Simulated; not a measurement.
# Telling polymorphs of Zn₂PHO₅ apart by 67Zn

Level of theory: DFT, PBE, plane waves and PAW, scalar-relativistic, 420 eV cutoff. Q(67Zn) = 122.0 mb, I = 5/2. The cells come from the COD and the Materials Project (computed, not necessarily observed phases), with the atoms relaxed (PBE, cell held). Calculated pressures reach 3 GPa in size in them. Spin–orbit coupling is left out.

Q: A calculated 67Zn parameter set reads: |C_Q| = 14.0 MHz, η = 0.13 (share 50 %); |C_Q| = 22.7 MHz, η = 0.02 (share 50 %). Which structure does it belong to?
A.
Zn2PHO5
Space group P-1 (No. 2); a = 5.5517, b = 5.7001, c = 6.4707 Å, α = 77.33°, β = 77.19°, γ = 86.88°.

```
site  Wyckoff  site symmetry       x       y       z
 Zn1       2i              1  0.6158  0.7516  0.4910
 Zn3       2i              1  0.9717  0.2605  0.1894
   H       2i              1  0.5633  0.0942  0.1748
   P       2i              1  0.1676  0.7508  0.2731
  O9       2i              1  0.2312  0.0101  0.1457
 O11       2i              1  0.0577  0.6131  0.1329
 O13       2i              1  0.4059  0.6178  0.3283
 O15       2i              1  0.0271  0.2470  0.5122
 O17       2i              1  0.6383  0.1107  0.2947
```
B.
Zn2PHO5
Space group Pnnm (No. 58); a = 8.2136, b = 8.3960, c = 6.0625 Å.

```
site  Wyckoff  site symmetry       x       y       z
 Zn1       4f            ..2  0.0000  0.5000  0.7528
 Zn5       4g            ..m  0.1355  0.8627  0.0000
   H       4g            ..m  0.2230  0.5780  0.0000
   P       4g            ..m  0.2497  0.7387  0.5000
 O17       4g            ..m  0.1139  0.6236  0.0000
 O21       8h              1  0.7338  0.1534  0.7079
 O25       4g            ..m  0.1134  0.1086  0.0000
 O29       4g            ..m  0.4165  0.1462  0.0000
```

A: B. Zn2PHO5 in Pnnm gives |C_Q| = 14.0 MHz, η = 0.13 (share 50 %); |C_Q| = 22.7 MHz, η = 0.02 (share 50 %); there Zn has 5 O at 2.02–2.08 Å or 6 O at 2.05–2.32 Å. Zn2PHO5 in P-1 gives |C_Q| = 5.79 MHz, η = 0.81 (share 50 %); |C_Q| = 10.6 MHz, η = 0.80 (share 50 %); there Zn has 5 O at 1.99–2.16 Å or 5 O at 1.98–2.17 Å.

Of two timed runs behind this (inputs of 18 to 36 atoms), the shorter took 99 s of wall time and the longer 3.4 min, on one thread of Arm Neoverse V1 or Intel Xeon 6975P-C (Granite Rapids). Launch command: `dft run input.yaml --threads 1 --pin off --max-ram 3072MiB --backend cpu --events-out ev --progress --plain --runs-dir out`. The hosts were shared, and the program was a development build.
